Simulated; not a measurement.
# ZnPt3 (Pm-3m): reference runs

Aim: a first look at ZnPt3 with PBE, on the cell as given and on a disturbed one.

Everything below comes from runs of the program. Logs are shortened: lines on timing, memory, paths and dates and some standing lists are left out, and cuts for length are marked.

**1. The crystal as given**

The structure is cubic, space group Pm-3m (No. 221). Conventional cell: a = 3.893 Å, b = 3.893 Å, c = 3.893 Å, α = 90.00°, β = 90.00°, γ = 90.00°. Pt (site symmetry 4/mmm) has 8 Pt at 2.75 Å and 4 Zn at 2.75 Å as nearest neighbours. Around Zn (site symmetry m-3m) lie 12 Pt at 2.75 Å.

**2. Single point, PBE**

File input.yaml:

```yaml
crystal:
  lattice:
    - [3.893, 0.0, 0.0]
    - [0.0, 3.893, 0.0]
    - [0.0, 0.0, 3.893]
  atoms:
    - { symbol: Pt, position: [0.5, 0.5, 0.0] }
    - { symbol: Pt, position: [0.5, 0.0, 0.5] }
    - { symbol: Pt, position: [0.0, 0.5, 0.5] }
    - { symbol: Zn, position: [0.0, 0.0, 0.0] }
hamiltonian:
  xc: pbe
  pseudopotentials: { kind: paw }
kpoints:
  mp_grid: { grid: [7, 7, 7] }
scf:
  occupations: { method: fermi_dirac, width: 0.05 }
output:
  forces: true
  stress: true
  eigenvalues: true
```

Potentials or basis: built-in PAW.

Launch:

```bash
$ dft run input.yaml --threads 2 --pin off --max-ram 5120MiB --backend cpu --events-out ev --progress --plain --runs-dir out
```

Log:

```text
Warning: RAYON_NUM_THREADS=2 ignored (pool sized by the plan → 2); use --threads N
Engine: dft, aarch64-unknown-linux-gnu
Pseudopotentials: kind: paw
Pseudopotential: Pt, paw, valence charge 18, recommended cutoff 420 eV (normal), Pt.paw
Pseudopotential: Zn, paw, valence charge 12, recommended cutoff 420 eV (normal), Zn.paw
Functional definition: PBE
  parameter kappa = 0.804
  parameter beta = 0.06672455060314922
  exchange = pbe_x(kappa = kappa, mu = beta*pi^2/3)
  correlation = pbe_c(beta = beta)
Crystal: 4 atoms, lattice volume = 59.000 Å³
Basis set: ecut = 420 eV, 1189 PW (Γ), exchange–correlation on 54×54×54 points (8 copies of the dense FFT grid, shifted against one another)
Bands: 40, of which v1, the nominal top of the filled ones, is band 33 counted from 1 (32 counted from 0)
Symmetry: 48 space group operations
Space group: Pm-3m (ITA 221), of the structure as read, at distance tolerance 3.9e-5 Å
k-points: 20 of 343
Non-local potential: Pt, projectors of the file, l = 0: 3, l = 1: 2, l = 2: 2, l = 3: 1
Non-local potential: Zn, projectors of the file, l = 0: 2, l = 1: 2, l = 2: 3, l = 3: 1
PAW form: soft (Blöchl's): semilocal exchange-correlation on the pseudo side does not see the compensation charge
PAW one-centre angular grid: Pt, 590 points (default); XC on 64 Gauss nodes
PAW one-centre angular grid: Zn, 590 points (default); XC on 64 Gauss nodes
Initial density: superposition of atomic densities (neutral atoms: chi_scale 0, normalization atom), corrected by the library's trained network
Initial wavefunctions: pseudopotential atomic-orbital guess
Functional: x = pbe(κ = 0.804, μ = 0.2195149727645171), c = pbe(β = 0.06672455060314922)
SCF iter   1: F=—  HF=-40889.314963 eV  |F-HF|=—  |Δ(HF+E_count)|=         —  Δρ=4.32e-3  dr2=7.17e-3  ethr=1.77e-3  ⟨swp⟩=6.0  Hψ=2898  notcnv=0  defer=2
preconditioner: auto → Kerker (q_TF=auto, 2.780 Å⁻¹)  [metal: Δε(μ)=0.015 eV  Ē_g=9.761 eV  σ=0.050 eV  W_gap=0.07  n_scr=18 (ndim 8)  ℏωp=31.3 eV  f_vac=0.000  D(μ)=4.16/eV (n_scr^D=32)]
SCF iter   2: F=—  HF=-40889.316620 eV  |F-HF|=—  |Δ(HF+E_count)|=   1.66e-3  Δρ=2.37e-3  dr2=2.39e-3  ethr=1.09e-5  ⟨swp⟩=1.9  Hψ=1222  notcnv=0  defer=13
SCF iter   3: F=—  HF=-40889.316649 eV  |F-HF|=—  |Δ(HF+E_count)|=   2.86e-5  Δρ=3.38e-4  dr2=6.84e-5  ethr=3.62e-6  ⟨swp⟩=2.1  Hψ=1070  notcnv=0  defer=13
SCF iter   4: F=—  HF=-40889.316679 eV  |F-HF|=—  |Δ(HF+E_count)|=   3.00e-5  Δρ=2.55e-4  dr2=1.98e-5  ethr=1.04e-7  ⟨swp⟩=2.0  Hψ=1173  notcnv=0  defer=13
SCF iter   5: F=—  HF=-40889.316664 eV  |F-HF|=—  |Δ(HF+E_count)|=   1.52e-5  Δρ=6.61e-5  dr2=3.57e-6  ethr=3.00e-8  ⟨swp⟩=2.0  Hψ=1132  notcnv=0  defer=13
SCF iter   6: F=—  HF=-40889.316663 eV  |F-HF|=—  |Δ(HF+E_count)|=   3.77e-7  Δρ=2.23e-5  dr2=1.38e-7  ethr=5.41e-9  ⟨swp⟩=2.1  Hψ=1036  notcnv=0  defer=13
SCF iter   7: F=-40889.316663 eV  HF=-40889.316663 eV  |F-HF|=4.06e-9  |Δ(HF+E_count)|=   3.09e-8  Δρ=3.85e-6  dr2=9.88e-9  ethr=1.52e-10  ⟨swp⟩=7.0  Hψ=3090  notcnv=0
SCF 1 converged in 7 iterations: F = -40889.316663 eV  dr2 = 9.88e-9
SCF converged after 7 iterations
Free energy (F): -40889.316663 eV
Harris-Foulkes:  -40889.316663 eV  (|F-HF|=4.06e-9)
Internal energy: -40889.282120 eV  (E = F + TS)
E sigma→0 (E₀):  -40889.299392 eV
Entropy (-TS):   -0.034543 eV (-8.636 meV/atom)
Fermi energy:    20.555224 eV
--- Per-component energies (eV) ---
  E_band       = -357.528855
  E_kinetic    = 2047.467232
  E_local      = -5984.679408  (includes V_loc(G=0)·N_el)
  E_nonlocal   = 1212.530952
  E_hartree    = 2296.635205
  E_xc         = -924.623671
  E_vxc        = -963.354854  (∫ρ·V_xc dr)
  E_paw        = -30189.985561  (= ΣΔE_a)
  E_vpaw       = -1262.758596  (= ΣTr[D̂ρ^β])
  E_aug_tail   = 0.000194  (compensation charges beyond the density's cutoff)
  E_ewald      = -9346.627063
  E_smearing   = -0.034543  (= −TS)
  E_closure    = -0.000000  (closes the sum)
  Σ components = -40889.316663   (vs F -40889.316663, Δ=0.00e0)
--- Forces (eV/Å), atoms counted from 1 ---
  atom   1  Pt     0.00000000     0.00000000     0.00000000
  atom   2  Pt     0.00000000    -0.00000000    -0.00000000
  atom   3  Pt     0.00000000     0.00000000    -0.00000000
  atom   4  Zn    -0.00000000     0.00000000     0.00000000
  max |Σ_I F_I| component: 9.36e-29 eV/Å
--- Stress (GPa, compression-positive) ---
        6.381883      -0.000000       0.000000
        0.000000       6.381883       0.000000
        0.000000       0.000000       6.381883
  P = ⅓ Tr σ = 6.3819 GPa (63.819 kbar)
--- Band table (eV; the first three rows and the last of 20) ---
  k-point 0: bands = ["-77.7603", "-77.7232", "-77.7232", "-32.1657", "-32.1657", "-32.1657", "-31.9148", "-31.9148", "-31.9148", "-31.8170", "-31.8170", "-31.8170", "10.4261", "13.1599", "13.1599", "13.3988", "13.3988", "13.3988", "13.4562", "15.3582", "15.3582", "15.3582", "16.0389", "16.0389", "18.7533", "18.7533", "18.7533", "19.8599", "19.8599", "20.8567", "21.3245", "21.3245", "21.3245", "21.7554", "21.7554", "21.7554", "27.4764", "28.7196", "28.7196", "30.5668"]
  k-point 1: bands = ["-77.7587", "-77.7248", "-77.7231", "-32.1565", "-32.1565", "-32.1498", "-31.9175", "-31.9175", "-31.9154", "-31.8349", "-31.8238", "-31.8238", "10.6870", "13.2266", "13.2501", "13.4441", "13.4713", "13.4713", "13.6290", "15.3438", "15.4464", "15.4464", "15.9107", "16.1625", "18.4287", "18.4287", "18.6707", "19.5580", "19.8487", "20.3366", "20.3366", "20.6195", "20.7113", "21.3252", "23.0381", "23.0381", "27.2340", "28.6632", "29.4918", "30.6942"]
  k-point 2: bands = ["-77.7543", "-77.7292", "-77.7231", "-32.1333", "-32.1333", "-32.1051", "-31.9265", "-31.9265", "-31.9169", "-31.8841", "-31.8385", "-31.8385", "11.4342", "13.3646", "13.4490", "13.5528", "13.6516", "13.6516", "14.0851", "15.3060", "15.4728", "15.6820", "15.6820", "16.5517", "17.7896", "17.7896", "18.4861", "18.6626", "19.1800", "19.3734", "19.3734", "19.6924", "20.0917", "21.3267", "24.7733", "24.7733", "26.3120", "28.5303", "30.0712", "30.0712"]
  k-point 19: bands = ["-77.7367", "-77.7348", "-77.7348", "-32.2987", "-32.0836", "-32.0821", "-32.0821", "-31.8813", "-31.8813", "-31.8029", "-31.8029", "-31.8016", "13.0793", "13.1512", "13.1512", "13.3561", "13.9444", "13.9444", "14.8901", "15.0962", "15.0962", "16.8001", "16.8001", "16.9970", "17.7703", "18.2957", "18.2957", "18.8876", "18.8876", "19.0652", "19.6446", "19.6446", "20.5736", "20.8815", "21.3404", "21.3404", "25.1825", "25.7368", "25.7368", "26.6935"]
```

Run time: 1.4 s. Hardware: 2 threads of Arm Neoverse V1, shared host; peak memory 0.34 GiB.

Results:

* Free energy: -40889.3167 eV
* Pressure: 6.4 GPa
* Band gap on the k mesh: none (metal or under the smearing width)

Levels at points of the mesh, in eV from the Fermi level:
| k point | band 31 | band 32 | band 33 | band 34 | band 35 | band 36 |
| --- | --- | --- | --- | --- | --- | --- |
| (0.00, 0.00, 0.00) | 0.77 | 0.77 | 0.77 | 1.20 | 1.20 | 1.20 |

**3. Single point, PBE (atoms moved at random, drawn with an rms of 0.05 Å)**

File input.yaml:

```yaml
crystal:
  lattice:
    - [3.893, 0.0, 0.0]
    - [0.0, 3.893, 0.0]
    - [0.0, 0.0, 3.893]
  atoms:
    - { symbol: Pt, position: [0.500997, 0.500807, 0.002813] }
    - { symbol: Pt, position: [0.490808, -0.00209, 0.502942] }
    - { symbol: Pt, position: [-0.011903, 0.502387, 0.490742] }
    - { symbol: Zn, position: [-0.005438, -0.000728, 0.000613] }
hamiltonian:
  xc: pbe
  pseudopotentials: { kind: paw }
kpoints:
  mp_grid: { grid: [7, 7, 7] }
scf:
  occupations: { method: fermi_dirac, width: 0.05 }
output:
  forces: true
  stress: true
  eigenvalues: true
  write_density: true
  write_potential: true
  elf: true
  volumetric_format: npy
```

Potentials or basis: built-in PAW.

Launch:

```bash
$ dft run input.yaml --threads 2 --pin off --max-ram 5120MiB --backend cpu --events-out ev --progress --plain --runs-dir out
```

Wall time 24 s (2 threads of Arm Neoverse V1, shared host); peak memory 0.54 GiB.

It converged, with:

```yaml
Free_energy: -40889.2948 eV
Pressure: 6.6 GPa
Largest_force: 0.655 eV/Å
Band_gap_on_the_k_mesh: none (metal or under the smearing width)
```

Forces in eV/Å, atoms in the order of the input:
```
Pt  -0.427 -0.119 -0.369
Pt  -0.099  0.223  0.042
Pt   0.463 -0.169  0.432
Zn   0.063  0.065 -0.105
```

Stress tensor (GPa, compression positive):
```
 6.71 -0.01  0.34
-0.01  6.46 -0.01
 0.34 -0.01  6.73
```

Levels at points of the mesh, in eV from the Fermi level:
| k point | band 31 | band 32 | band 33 | band 34 | band 35 | band 36 |
| --- | --- | --- | --- | --- | --- | --- |
| (0.00, 0.00, 0.00) | 0.75 | 0.76 | 0.77 | 1.20 | 1.20 | 1.25 |

The run has no spin-orbit coupling, so splittings on Pt are missing.
